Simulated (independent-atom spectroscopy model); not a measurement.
# CdSb₂Se₃Br₂: microprobe k-ratios

Material: CdSb₂Se₃Br₂, density 5.565 g/cm³ (from a cell in the Crystallography Open Database). Simulated microprobe data: single-scattering Monte Carlo (8000 tracks, Dirac elastic cross sections, Joy-Luo stopping), k-ratios against notional pure-element standards, absorption on the way out, no fluorescence or Coster-Kronig feeding. H to Be give no line.

Input settings:

```yaml
task: "epma"
elements: ["Cd", "Sb", "Se", "Br"]
counts: [1, 2, 3, 2]
density: 5.565   # g/cm^3
beam_energy: 10.0   # keV
take_off_angle: 52.5   # deg
```

Beam 10 keV at normal incidence, take-off angle 52.5°.

| line | mass share (%) | k-ratio | k / mass fraction | escaping fraction | mean depth (nm) |
| --- | --- | --- | --- | --- | --- |
| Cd Lα | 14.9 | 0.141 | 0.94 | 0.93 | 140 |
| Sb Lα | 32.4 | 0.298 | 0.92 | 0.94 | 130 |
| Se Lα | 31.5 | 0.276 | 0.88 | 0.76 | 170 |
| Br Lα | 21.2 | 0.169 | 0.80 | 0.69 | 160 |

Run: 0.45 s of CPU time on 1 thread of Intel(R) Xeon(R) Processor @ 2.60GHz (shared host), peak memory 0.87 GiB. The time includes the standards where they had not yet been cached.
